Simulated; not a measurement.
Here is a calculation.

The input input.yaml:

```yaml
crystal:
  lattice: { a: 3.28253162, b: 3.28253162, c: 5.57361987, alpha: 90.0, beta: 90.0, gamma: 120.0 }
  space_group: 164
  setting: { hermann_mauguin: P-3m1 }
  reduce_to_primitive: true
  atoms:
    - { symbol: Se, position: [0.6666666667, 0.3333333333, 0.7448] }
    - { symbol: Ti, position: [0.0, 0.0, 0.0] }
kpoints:
  mp_grid: { kspacing: 0.25 }
scf:
  occupations: { method: fermi_dirac, width: 0.01 }
hamiltonian:
  xc: lda
  pseudopotentials: { kind: all_electron, lapw: { basis_error: 0.0005 } }
  hubbard:
    sites: [{ species: Ti, l: d, u_eff: 5 }]
    double_counting: fll
    projectors: ortho-atomic
output:
  forces: true
  stress: true
  eigenvalues: true
  dos: { projected: false, de: 0.2, e_range: [-10, 6] }
  hubbard: {}
```

Potentials or basis: all-electron LAPW, scalar-relativistic.

Launch:

```sh
$ dft run input.yaml --threads 2 --pin off --max-ram 6144MiB --backend cpu --events-out ev --progress --plain --runs-dir out
```

(1) Estimate the largest force.

(2) What does it give for the band gap on the k mesh?

(3) What does it give for the pressure?

Answers

(1) 2.836 eV/Å.

(2) none (metal or under the smearing width).

(3) 28.7 GPa.

Caveat: U without spin polarisation on a metal has little footing.

Timing: the run behind this (3 atoms in its input) took 24 s of wall time on 2 threads of Arm Neoverse V1, with a peak memory of 0.6 GiB. The host was shared, and the program was a development build.
